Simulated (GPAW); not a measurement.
TiPd3:

```xyz
4
Lattice="3.8200 0.0000 0.0000 0.0000 3.8200 0.0000 0.0000 0.0000 3.8200" Properties=species:S:1:pos:R:3 pbc="T T T"
Pd    1.9100    1.9100    0.0000
Pd    1.9100    0.0000    1.9100
Pd    0.0000    1.9100    1.9100
Ti    0.0000    0.0000    0.0000
```

Base run:

```yaml
Program: GPAW 26.7.0
Functional: PBEsol
Potentials_or_basis: PAW data sets generated in the run's folder for this functional
Cutoff: 600 eV
Basis: pw
k_mesh: 7 × 7 × 7
Occupations: fermi-dirac, width 0.05 eV
Spin: no spin polarisation
```

Its results: pressure 8.8 GPa.

Problem. The run is repeated on the same cell with these changes: functional from PBEsol to LDA; potentials or basis from PAW data sets generated in the run's folder for this functional to the program's PAW data sets (release 1.2.1) made for this functional. What comes out?

Solution. Pressure 2.4 GPa.

Not every run made on this cell is shown here.

Wall times with 4 atoms in the input: PBEsol single point, 49 s on one thread of Arm Neoverse V2; LDA band structure, 2.5 min on one thread of Arm Neoverse V1. This isn't a like-for-like benchmark. The hosts were shared with other jobs, which can slow a run.
